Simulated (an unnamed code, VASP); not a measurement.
**HCl in VASP and in the unnamed code**

File INCAR:

```
ALGO = Normal
EDIFF = 1E-6
ENCUT = 520
GGA = CA
ISIF = 2
ISMEAR = 0
LASPH = True
LCHARG = False
LREAL = False
LWAVE = False
NBANDS = 11
NELM = 100
PREC = Accurate
SIGMA = 0.05
```

KPOINTS

```
k-points
0
Gamma
  8 8 8
```

Contents of POSCAR:

```
HCl
1.0
   -2.0000488037      2.7047078745      2.4526078983
    2.0000488037     -2.7047078745      2.4526078983
    2.0000488037      2.7047078745     -2.4526078983
H Cl
1 1
Direct
    0.6865240000      0.6865240000      0.0000000000
    0.9814760000      0.9814760000      0.0000000000
```

Input for the unnamed code:

```yaml
crystal:
  lattice:
    - [-2.0000488037, 2.7047078745, 2.4526078983]
    - [2.0000488037, -2.7047078745, 2.4526078983]
    - [2.0000488037, 2.7047078745, -2.4526078983]
  atoms:
    - { symbol: H, position: [0.686524, 0.686524, 0.0] }
    - { symbol: Cl, position: [0.981476, 0.981476, 0.0] }
basis:
  ecutwfc: 420
kpoints:
  mp_grid: { grid: [8, 8, 8] }
hamiltonian:
  xc: lda
scf:
  occupations: { method: gaussian, width: 0.05 }
output:
  forces: true
  stress: true
  eigenvalues: true
```

Alike in both runs: task single point; functional LDA; k mesh 8 × 8 × 8; occupations gaussian, width 0.05 eV; no spin polarisation.

|  | VASP | unnamed code |
| --- | --- | --- |
| version | VASP 6.6.1 | unnamed code |
| potentials or method | VASP PAW LDA potentials, release 64 (H, Cl) | scalar-relativistic, plane waves, PAW |
| plane-wave cutoff (eV) | 520 | 420 |
| valence electrons in the cell | 8 | 8 |

VASP gave:

```
gap on the k mesh at the Fermi level (eV)       : 3.87
least direct gap on the mesh (eV)               : 3.87
pressure (GPa)                                  : -5.3
largest component of the traceless stress (GPa) : 8.12
rms of the force components (eV/Å)              : 1.680
```

Problem. Estimate the unnamed code's values.

Solution. gap on the k mesh at the Fermi level (eV): 3.85; least direct gap on the mesh (eV): 3.85; pressure (GPa): -5.2; largest component of the traceless stress (GPa): 8.01; rms of the force components (eV/Å): 1.658.

Atom by atom the forces differ by 0.022 eV/Å (rms over components).

Caveats: forces of over 1 eV/Å show positions far from the minimum, so gaps and moduli don't describe the material at rest. A hybrid or GW would open this gap; LDA tends to underestimate it. A k mesh can miss the band edges.
